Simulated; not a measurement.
## Response of BeCo to small distortions

```
CELL_PARAMETERS angstrom
2.60600 0.00000 0.00000
0.00000 2.60600 0.00000
0.00000 0.00000 2.60600
ATOMIC_POSITIONS crystal
Be 0.00000 0.00000 0.00000
Co 0.50000 0.50000 0.50000
```

Atom numbers follow the list: Be1, Co2.

Conventional cell: a = 2.606 Å, b = 2.606 Å, c = 2.606 Å, α = 90.00°, β = 90.00°, γ = 90.00°. Be (atom 1) is surrounded by 8 Co at 2.26 Å. Co (atom 2) has 8 Be at 2.26 Å as nearest neighbours.

The cell comes from COD entry 9008806, which wasn't checked; take it as a given geometry.

The magnetic state is the one reached from the start moments; no search over orders was made, so it needn't be the ground state.

These are results of an electronic-structure code, DFT, PBE, all-electron PAW with datasets made for the crystal, scalar-relativistic, not measurements.

Settings: a Γ-centred 14×14×14 k mesh, Fermi–Dirac smearing of 0.05 eV, cutoff 280 eV (chosen by the program for this cell), spin-polarised from start moments Co2 2 μB.

The unchanged cell is at -3.00 GPa, so energy changes include a term −P ΔV where the volume moves.

In a metal, stresses and small energies carry noise from the k mesh.

x, y and z are the Cartesian axes of the cell as listed; fractional coordinates follow a strain, and an engineering shear is twice the off-diagonal strain component.

With this change (x and y strained by -1.5 %, z held), what becomes of the energy and stress and moment?

Energy change under 1 meV/atom; stress change (xx, yy, zz, yz, xz, xy) 6.94, 6.94, 4.20, 0.00, 0.00, 0.00 GPa, compression positive; moment 0.38 → 0.37 μB.

With this change (z strained by -1 % at fixed volume), what becomes of the energy and stress and moment?

Energy change under 1 meV/atom; stress change (xx, yy, zz, yz, xz, xy) -0.82, -0.82, 1.72, 0.00, 0.00, 0.00 GPa, compression positive; moment 0.38 → 0.38 μB.

With this change (atom 1 (Be) moved by (0.0000, 0.0000, 0.0500) Å), what becomes of the energy and stress and forces and moment?

Energy change +5 meV/atom; stress change (xx, yy, zz, yz, xz, xy) 0.28, 0.28, 0.04, 0.00, 0.00, 0.00 GPa, compression positive; change of the force on Be1 (0.000, 0.000, -0.374) eV/Å; moment 0.38 → 0.38 μB.

What force constant does this one finite step give for Be1 along its displacement (all its periodic images move with it)?

k = −ΔF·u/|u|² = 7.47 eV/Å², so the force pulls the atom back.

Cost: 4 timed runs behind this (inputs of 2 atoms) needed 26 to 86 s of wall time each, on one thread (processor not recorded). The program was a development build.
